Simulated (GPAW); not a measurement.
# Sn2Pt (Fm-3m) in GPAW: convergence with density grid spacing (A)

Aim: find how far density grid spacing (A) must go before the results for Sn2Pt settle, at PBE. This setting moves, with any that are tied to it; all else stays.

Everything below comes from runs of GPAW 26.7.0. Logs are shortened: lines on timing, memory, paths and dates and some standing lists are left out, and cuts for length are marked. The log counts tension as positive stress, the text compression.

**1. The structure**

The structure is cubic, space group Fm-3m (No. 225). The conventional cell has a = 6.425 Å, b = 6.425 Å, c = 6.425 Å, α = 90.00°, β = 90.00°, γ = 90.00°. Pt (site symmetry m-3m) has 8 Sn at 2.78 Å as nearest neighbours. Sn (site symmetry -43m) has 4 Pt at 2.78 Å as nearest neighbours.

**2. With density grid spacing (A) 0.24**

run.py reads:

```python
from ase.dft.bandgap import bandgap
from ase.io import read, write
from ase.units import GPa
from gpaw import GPAW, PW

atoms = read('Sn2Pt.xyz')

calc = GPAW(mode=PW(600),
            h=0.24,
            xc='PBE',
            kpts={'size': (6, 6, 6), 'gamma': True},
            occupations={'name': 'fermi-dirac', 'width': 0.05},
            nbands=36,
            convergence={'density': 1e-05, 'energy': 1e-05},
            maxiter=100,
            txt='gpaw.txt')
atoms.calc = calc
energy = atoms.get_potential_energy()
forces = atoms.get_forces()
stress = atoms.get_stress()
calc.write('gs.gpw')
write('result.traj', atoms)
print(f'Energy: {energy:.6f} eV')
print('Forces (eV/A):')
print(forces.round(4))
print('Stress (GPa):', (stress / GPa).round(3))
print('Fermi level:', round(calc.get_fermi_level(), 4), 'eV')
print(f'Gap: {bandgap(calc)[0]:.4f} eV, direct: {bandgap(calc, direct=True)[0]:.4f} eV')
```

Sn2Pt.xyz reads:

```xyz
3
Lattice="0.0000000000 3.2125000000 3.2125000000 3.2125000000 0.0000000000 3.2125000000 3.2125000000 3.2125000000 0.0000000000" Properties=species:S:1:pos:R:3 pbc="T T T"
Pt     0.0000000000      0.0000000000      0.0000000000
Sn     4.8187500000      4.8187500000      4.8187500000
Sn     1.6062500000      1.6062500000      1.6062500000
```

Potentials or basis: GPAW PAW data sets (gpaw-data 1.2.1), pw.

Launch:

```sh
$ OMP_NUM_THREADS=1 python run.py
```

It took 7.6 s on 1 thread of AMD EPYC 9R45 (Zen 5), shared host; peak memory 0.17 GiB.

Results:

```
Free energy            : -15.7658 eV
Pressure               : 5.9 GPa
Band gap on the k mesh : none (metal or under the smearing width)
```

**3. With density grid spacing (A) 0.2**

Edit run.py of step 2 so:

```diff
@@ -8,3 +8,3 @@
 calc = GPAW(mode=PW(600),
-            h=0.24,
+            h=0.2,
             xc='PBE',
```

Sn2Pt.xyz is that of step 2.

Potentials or basis: GPAW PAW data sets (gpaw-data 1.2.1), pw.

Launch:

```sh
$ OMP_NUM_THREADS=1 python run.py
```

Wall time 10 s (1 thread of AMD EPYC 9R45 (Zen 5), shared host); peak memory 0.18 GiB.

Results:

```yaml
Free_energy: -15.7641 eV
Pressure: 5.9 GPa
Band_gap_on_the_k_mesh: none (metal or under the smearing width)
```

**4. With density grid spacing (A) 0.17**

Edit run.py of step 3 so:

```diff
@@ -8,3 +8,3 @@
 calc = GPAW(mode=PW(600),
-            h=0.2,
+            h=0.17,
             xc='PBE',
```

Sn2Pt.xyz is that of step 3.

Launch:

```sh
$ OMP_NUM_THREADS=1 python run.py
```

Run time: 13 s. Hardware: 1 thread of AMD EPYC 9R45 (Zen 5), shared host; peak memory 0.19 GiB.

What came out:

- Free energy: -15.7641 eV
- Pressure: 5.9 GPa
- Band gap on the k mesh: none (metal or under the smearing width)

**5. With density grid spacing (A) 0.15**

Edit run.py of step 4 so:

```diff
@@ -8,3 +8,3 @@
 calc = GPAW(mode=PW(600),
-            h=0.17,
+            h=0.15,
             xc='PBE',
```

Sn2Pt.xyz is that of step 4.

Launch:

```sh
$ OMP_NUM_THREADS=1 python run.py
```

Wall time 12 s (1 thread of AMD EPYC 9R45 (Zen 5), shared host); peak memory 0.23 GiB.

Results (log left out):

```
Free energy            : -15.7642 eV
Pressure               : 5.9 GPa
Band gap on the k mesh : none (metal or under the smearing width)
```

**6. With density grid spacing (A) 0.13**

Edit run.py of step 5 so:

```diff
@@ -8,3 +8,3 @@
 calc = GPAW(mode=PW(600),
-            h=0.15,
+            h=0.13,
             xc='PBE',
```

Sn2Pt.xyz is that of step 5.

Potentials or basis: GPAW PAW data sets (gpaw-data 1.2.1), pw.

Launch:

```sh
$ OMP_NUM_THREADS=1 python run.py
```

Wall time 21 s (1 thread of AMD EPYC 9R45 (Zen 5), shared host); peak memory 0.25 GiB.

The run converged. Its results:

* Free energy: -15.7642 eV
* Pressure: 5.9 GPa
* Band gap on the k mesh: none (metal or under the smearing width)

**7. With density grid spacing (A) 0.11**

Edit run.py of step 6 so:

```diff
@@ -8,3 +8,3 @@
 calc = GPAW(mode=PW(600),
-            h=0.13,
+            h=0.11,
             xc='PBE',
```

Sn2Pt.xyz is that of step 6.

Launch:

```sh
$ OMP_NUM_THREADS=1 python run.py
```

It took 29 s on 1 thread of AMD EPYC 9R45 (Zen 5), shared host; peak memory 0.33 GiB.

It converged, with:

```yaml
Free_energy: -15.7642 eV
Pressure: 5.9 GPa
Band_gap_on_the_k_mesh: none (metal or under the smearing width)
```

**8. With density grid spacing (A) 0.09**

Edit run.py of step 7 so:

```diff
@@ -8,3 +8,3 @@
 calc = GPAW(mode=PW(600),
-            h=0.11,
+            h=0.09,
             xc='PBE',
```

Sn2Pt.xyz is that of step 7.

Potentials or basis: GPAW PAW data sets (gpaw-data 1.2.1), pw.

Launch:

```sh
$ OMP_NUM_THREADS=1 python run.py
```

gpaw.txt:

```text
__  _  _
 | _ |_)|_||  |
 |__||  | ||/\| - 26.7.0

Input parameters:
  mode=PW(ecut=600.0),
  convergence={'density': 1e-05, 'energy': 1e-05},
  h=0.09,
  kpts=MonkhorstPack(size=(6, 6, 6), gamma=True),
  maxiter=100,
  nbands=36,
  occupations=Occupations(name='fermi-dirac', width=0.05),
  xc=XC(name='PBE')

Diagonalizing LCAO Hamiltonian
Converting LCAO to pw mode

                      Sn

            Sn

       Pt

Atoms  # Å, Bohr magnetons
|   | symbol |        x |        y |        z |    initial magnetic moments |
|---|--------|----------|----------|----------|-----------------------------|
| 0 |     Pt | 0.000000 | 0.000000 | 0.000000 | ( 0.0000,  0.0000,  0.0000) |
| 1 |     Sn | 4.818750 | 4.818750 | 4.818750 | ( 0.0000,  0.0000,  0.0000) |
| 2 |     Sn | 1.606250 | 1.606250 | 1.606250 | ( 0.0000,  0.0000,  0.0000) |

Unit cell  # Å
| periodic |        x |        y |        z |  lengths |    angles |
|----------|----------|----------|----------|----------|-----------|
|      yes | 0.000000 | 3.212500 | 3.212500 | 4.543161 | 60.000000 |
|      yes | 3.212500 | 0.000000 | 3.212500 | 4.543161 | 60.000000 |
|      yes | 3.212500 | 3.212500 | 0.000000 | 4.543161 | 60.000000 |

Number of symmetries: 48
Symmetry operations  # r_c * U_cc + t_c -> r_c
|    | kind |            matrix            |
|----|------|------------------------------|
|  0 |  σ   |  1, 0, 0,  1, 0,-1,  1,-1, 0 |
|  1 |  C2  |  1, 0, 0,  1,-1, 0,  1, 0,-1 |
|  2 |  E   |  1, 0, 0,  0, 1, 0,  0, 0, 1 |
|  3 |  σ   |  1, 0, 0,  0, 0, 1,  0, 1, 0 |
|  4 |  C4  |  1, 0,-1,  1, 0, 0,  1,-1, 0 |
|  5 |  S6  |  1, 0,-1,  1,-1, 0,  1, 0, 0 |
|  6 |  σ   |  1, 0,-1,  0, 1,-1,  0, 0,-1 |
|  7 |  C3  |  1, 0,-1,  0, 0,-1,  0, 1,-1 |
|  8 |  S6  |  1,-1, 0,  1, 0, 0,  1, 0,-1 |
|  9 |  C4  |  1,-1, 0,  1, 0,-1,  1, 0, 0 |
| 10 |  C3  |  1,-1, 0,  0,-1, 1,  0,-1, 0 |
| 11 |  σ   |  1,-1, 0,  0,-1, 0,  0,-1, 1 |
| 12 |  σ   |  0, 1, 0,  1, 0, 0,  0, 0, 1 |
| 13 |  C4  |  0, 1, 0,  0, 1,-1, -1, 1, 0 |
| 14 |  C3  |  0, 1, 0,  0, 0, 1,  1, 0, 0 |
| 15 |  S6  |  0, 1, 0, -1, 1, 0,  0, 1,-1 |
| 16 |  C2  |  0, 1,-1,  1, 0,-1,  0, 0,-1 |
| 17 |  σ   |  0, 1,-1,  0, 1, 0, -1, 1, 0 |
[... 128 lines left out ...]
Reference energy: -836396.749382  # eV

eigensolver:
  PPCG
  Converge bands: occupied
  niter=2

density mixing:
  MSR1-Mixer
  Pratt-step length: 0.05
  Maximum mixing coefficient: 0.75
  Old densities: 10
  SVD Regularization: 0.005
  Good broyden scale: 1.0
  Trust region scale: 1.0
  Backstep threshold: 4.0
  History deletion threshold: 6.0
  Fourier metric: weight=20.0, sigma=0.015

occupation numbers:
  Fermi-Dirac:
    width: 0.0500  # eV

poisson solver:
  ecut: 4800.0  # eV

xc functional:
  name: PBE with 2 nearest neighbor stencil

convergence criteria:
[... 6 lines left out ...]
|iter     | |      energy | eigst |  dens |
|---------|-|-------------|-------|-------|
|iter:   1| |  -16.176556 | +0.40 |       |
|iter:   2| |  -16.141311 | -1.69 | -1.32 |
|iter:   3| |  -15.776477 | -1.93 | -1.34 |
|iter:   4| |  -15.762005 | -2.73 | -2.04 |
|iter:   5| |  -15.750242 | -3.43 | -2.10 |
|iter:   6| |  -15.750805 | -3.97 | -2.61 |
|iter:   7| |  -15.750825 | -5.60 | -3.85 |
|iter:   8| |  -15.750822c| -6.83 | -3.98 |
|iter:   9| |  -15.750822c| -7.55c| -4.51 |
|iter:  10| |  -15.750822c| -8.61c| -5.58c|

Converged in 10 steps
Energy contributions relative to reference atoms: (reference = -836396.749382)

Energy contributions:
  Kinetic:          11.633600
  Coulomb:         -11.142427
  Zero:             -0.545347
  External:          0.000000
  Xc:              -15.683253
  Entropy:          -0.026791
  Spinorbit:         0.000000
  ----------------------------
  Free energy:     -15.764217
  Extrapolated:    -15.750822

dipole moment: (-22.040906, -22.040906, -22.040906)  # |e|*Ang

Fermi level: 9.083
Eigenvalues  # (at kpt = [0.000, 0.000, 0.000])
| band index |      eig [eV] | occ [0-2] |
|------------|---------------|-----------|
|          0 |       -44.217 |     2.000 |
|        ... |               |           |
|         12 |       -12.463 |     2.000 |
|         13 |        -2.675 |     2.000 |
|         14 |         3.798 |     2.000 |
|         15 |         3.798 |     2.000 |
|         16 |         3.798 |     2.000 |
|         17 |         5.441 |     2.000 |
[... 8 lines left out ...]
|         26 |        13.129 |     0.000 |
|         27 |        13.129 |     0.000 |
|        ... |               |           |
|         35 |        25.645 |     0.000 |

No gap
No difference between direct/indirect transitions

Forces  # eV/Ang
|       x |        y |        z |
|---------|----------|----------|
| 0.00000 | -0.00000 |  0.00000 |  # Pt   0
| 0.00000 |  0.00000 |  0.00000 |  # Sn   1
| 0.00000 | -0.00000 | -0.00000 |  # Sn   2

Stress tensor  # eV/Ang^3
|         x |         y |         z |
|-----------|-----------|-----------|
| -0.036775 |  0.000000 | -0.000000 |
|  0.000000 | -0.036775 | -0.000000 |
| -0.000000 | -0.000000 | -0.036775 |

# Writing to gs.gpw (mode='')
```

Wall time 56 s (1 thread of AMD EPYC 9R45 (Zen 5), shared host); peak memory 0.57 GiB.

What came out:

```yaml
Free_energy: -15.7642 eV
Pressure: 5.9 GPa
Band_gap_on_the_k_mesh: none (metal or under the smearing width)
```

**9. The series at a glance**

| density grid spacing (A) | energy less the tightest run, at zero smearing (meV/atom) | SCF cycles | CPU time (s) | peak memory (GiB) |
| --- | --- | --- | --- | --- |
| 0.24 | -0.53 | 10 | 7.6 | 0.17 |
| 0.2 | 0.03 | 10 | 10 | 0.18 |
| 0.17 | 0.02 | 10 | 13 | 0.19 |
| 0.15 | 0.01 | 10 | 12 | 0.23 |
| 0.13 | 0.01 | 10 | 21 | 0.25 |
| 0.11 | 0.00 | 10 | 29 | 0.33 |
| 0.09 | 0.00 | 10 | 56 | 0.57 |

Against the tightest run, the energy stays within 1 meV/atom from 0.24 on. The tightest run that finished is the yardstick and may itself not be fully converged.
